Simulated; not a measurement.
Crystal: TlCl.

```
Tl Cl
1.0
     3.83400    0.00000    0.00000
     0.00000    3.83400    0.00000
     0.00000    0.00000    3.83400
Tl Cl
1 1
Cartesian
  0.0000 0.0000 0.0000
  1.9170 1.9170 1.9170
```

Base run:

- Program: an electronic-structure code
- Functional: PBE
- Potentials or basis: all-electron LAPW, scalar-relativistic
- Cutoff: 146 eV (chosen from the basis error)
- Basis error allowed: 0.001 eV/atom
- k mesh: 7 × 7 × 7
- Occupations: fermi-dirac, width 0.05 eV
- Spin: no spin polarisation

Its results: pressure 1.3 GPa.

Problem. The run is repeated on the same cell with these changes: functional from PBE to LDA; occupations from fermi-dirac, width 0.05 eV to gaussian, width 0.1 eV. What comes out?

Solution. Pressure -3.2 GPa.

Cost: of two timed runs behind this, the shorter took 3.6 s of wall time and the longer 5.8 s, on one thread of Intel Xeon Platinum 8488C (Sapphire Rapids). Shared hosts; development build.
